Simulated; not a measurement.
**MnAu: how the settings move a single-point run**

How sensitive is a single-point run of MnAu to its settings? A reference run comes first, then one run with altered input.

Method: reference: DFT, PBE, PAW with the program's default frozen-core files, scalar-relativistic.

## 1. Starting point

It takes space group Pm-3m (No. 221, cubic). The conventional cell has a = 3.208 Å, b = 3.208 Å, c = 3.208 Å, α = 90.00°, β = 90.00°, γ = 90.00°. Mn (site symmetry m-3m) has 8 Au at 2.78 Å as nearest neighbours. Au (site symmetry m-3m) has 8 Mn at 2.78 Å as nearest neighbours.

Structure file:

```cif
data_structure
_symmetry_space_group_name_H-M 'P 1'
_symmetry_Int_Tables_number 1
_cell_length_a 3.2078
_cell_length_b 3.2078
_cell_length_c 3.2078
_cell_angle_alpha 90.000
_cell_angle_beta 90.000
_cell_angle_gamma 90.000
_cell_volume 33.01
loop_
_atom_site_label
_atom_site_type_symbol
_atom_site_fract_x
_atom_site_fract_y
_atom_site_fract_z
_atom_site_occupancy
Mn1 Mn 0.50000 0.50000 0.50000 1
Au1 Au 0.00000 0.00000 0.00000 1
```

## 2. The reference run

input.yaml

```yaml
crystal:
  lattice:
    - [3.20775807, 0.0, 0.0]
    - [0.0, 3.20775807, 0.0]
    - [0.0, 0.0, 3.20775807]
  atoms:
    - { symbol: Mn, position: [0.5, 0.5, 0.5], spin: 4.0 }
    - { symbol: Au, position: [0.0, 0.0, 0.0] }
magnetization:
  spin_polarized: true
kpoints:
  mp_grid: { grid: [9, 9, 9] }
scf:
  occupations: { method: fermi_dirac, width: 0.03 }
  lower_state_search: "off"
hamiltonian:
  xc: pbe
  pseudopotentials: { kind: paw }
output:
  forces: true
  stress: true
  eigenvalues: true
  populations: true
  dos: { projected: true, de: 0.1, e_range: [-8, 5] }
  write_density: true
  write_potential: true
  elf: true
  volumetric_format: npy
```

Run with:

```bash
$ dft run input.yaml --threads 1 --pin off --max-ram 3072MiB --backend cpu --events-out ev --progress --plain --runs-dir out
```

## 3. Variant: starting moments, occupations.method methfessel_paxton, occupations.width 0.01, xc pbesol

input.yaml

```yaml
crystal:
  lattice:
    - [3.20775807, 0.0, 0.0]
    - [0.0, 3.20775807, 0.0]
    - [0.0, 0.0, 3.20775807]
  atoms:
    - { symbol: Mn, position: [0.5, 0.5, 0.5], spin: 0.2 }
    - { symbol: Au, position: [0.0, 0.0, 0.0], spin: 0.2 }
magnetization:
  spin_polarized: true
kpoints:
  mp_grid: { grid: [9, 9, 9] }
scf:
  occupations: { method: methfessel_paxton, width: 0.01 }
  convergence: { dr2_threshold: 1.0e-10 }
  lower_state_search: "off"
hamiltonian:
  xc: pbesol
  pseudopotentials: { kind: paw }
output:
  forces: true
  stress: true
  eigenvalues: true
```

Q: Predict the outcome of this session. Wanted: for each run, ending; energy change; pressure; abs. moment; force.

The runs gave:

| run | ending | energy change | pressure (GPa) | abs. moment (μB) | force (eV/Å) | cycles | time |
| --- | --- | --- | --- | --- | --- | --- | --- |
| reference | converged | - | 1.3 | 4.30 | 0.00 | 13 | 5 s |
| 1: starting moments, occupations.method methfessel_paxton, occupations.width 0.01, xc pbesol | converged | not comparable | -5.6 | 4.26 | 0.00 | 27 | 6.7 s |

Times don't compare one to one where runs were asked for different outputs or read a saved state (see the inputs); cycles may leave out searches for a lower state.

Residual by cycle in the longest SCF loop of each run; runs are numbered as in the table. The quantity is the density residual dr2, in eV.

| cycle | reference | run 1 |
| --- | --- | --- |
| 1 | 277 | 290 |
| 3 | 2.49 | 3.71 |
| 6 | 0.0127 | 9.7e-4 |
| 8 | 4.6e-4 | 0.0057 |
| 10 | 4.1e-7 | 0.00799 |
| 13 | 2.5e-9 | 0.11 |
| 15 | - | 0.104 |
| 18 | - | 0.0379 |
| 20 | - | 2.4e-4 |
| 22 | - | 3.5e-7 |
| 25 | - | 2.3e-9 |
| 27 | - | 4.9e-12 |

What this shows: Total energies don't compare across a change of functional; the pressure goes from 1.3 to -5.6 GPa. The spin start and smearing changed too.

Timing: of two timed runs behind this (inputs of 2 atoms), the shorter took 5 s of wall time and the longer 6.7 s, on one thread of Arm Neoverse V2. The hosts were shared, and the program was a development build.
